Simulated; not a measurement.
# NbAs2: the cell at several levels of theory

The task here is to estimate one member of a computed series from the others.

Code: an electronic-structure code. PAW datasets, plane waves, zero pressure. The values are computed, spin-unpolarised, and not measurements.

**Starting point**

The symmetry is C2/m (No. 12, monoclinic); a = 9.368 Å, b = 3.396 Å, c = 7.799 Å, β = 119.4° in the conventional setting, 18.01 Å³ an atom. Around Nb lie 8 As at 2.66–2.74 Å and 1 Nb at 3.04 Å; around As lie 5 Nb at 2.70–2.74 Å and 3 As at 2.98–3.07 Å; around As lie 1 As at 2.44 Å and 3 Nb at 2.66–2.67 Å.

Structure file:

```xyz
6
Lattice="4.6840 -1.6980 0.0000 4.6840 1.6980 0.0000 -3.8309 0.0000 6.7933" Properties=species:S:1:pos:R:3 pbc="T T T"
Nb    0.7217    0.0000    1.3349
Nb    4.8153    0.0000    5.4584
As    3.3872    0.0000    0.7364
As    2.1499    0.0000    6.0569
As    6.2483    0.0000    3.2064
As   -0.7112    0.0000    3.5868
```

The first run:

input.yaml reads:

```yaml
crystal:
  lattice:
    - [4.684, -1.698, 0.0]
    - [4.684, 1.698, 0.0]
    - [-3.8309299028, 0.0, 6.79325968]
  atoms:
    - { symbol: Nb, position: [0.1574, 0.1574, 0.1965] }
    - { symbol: Nb, position: [0.8426, 0.8426, 0.8035] }
    - { symbol: As, position: [0.4059, 0.4059, 0.1084] }
    - { symbol: As, position: [0.5941, 0.5941, 0.8916] }
    - { symbol: As, position: [0.86, 0.86, 0.472] }
    - { symbol: As, position: [0.14, 0.14, 0.528] }
kpoints:
  mp_grid: { grid: [8, 8, 4] }
hamiltonian:
  xc: pbe
scf:
  occupations: { method: fermi_dirac, width: 0.02 }
relax:
  f_tol: 0.005
  cell: {}
```

Run with:

```bash
$ dft run input.yaml --threads 8 --pin off --max-ram 20275MiB --backend cpu --events-out ev --progress --plain --runs-dir out
```

Among the steps run: PBE: cell and atoms; Relaxing with r2SCAN; Relaxing with PBEsol; Relaxation with LDA.

One table of the session follows, with a row left open; its other results are not shown here.

It belongs to the step «The cells side by side». 

```
 level  a (Å)  b (Å)  c (Å)  volume (Å³/atom)
   PBE  9.435  3.411  7.866            18.381
r2SCAN      ?      ?      ?                 ?
PBEsol  9.334  3.363  7.771            17.708
   LDA  9.275  3.344  7.721            17.389
```

Q: Estimate the row for r2SCAN from the others.

The run gave: a (Å): 9.374; b (Å): 3.418; c (Å): 7.838; volume (Å³/atom): 18.217. In the column «a (Å)» it lies between PBEsol (9.334) and PBE (9.435).

What this shows: The first relaxation changed the volume by +2.1 % from the start. The volume runs from LDA (least) to PBE (most), a spread of 5.7 %, or 1.9 % in length if all axes shared it alike.

Wall-clock times with 6 atoms in the input: PBE relaxation, 13 s; PBEsol relaxation, 15 s; LDA relaxation, 16 s; r2SCAN relaxation, 32 s. They ran on 8 threads of Intel Xeon Platinum 8488C (Sapphire Rapids). The times give a sense of scale, and aren't a controlled comparison. The hosts were shared, so the times are rough. The program was a development build.
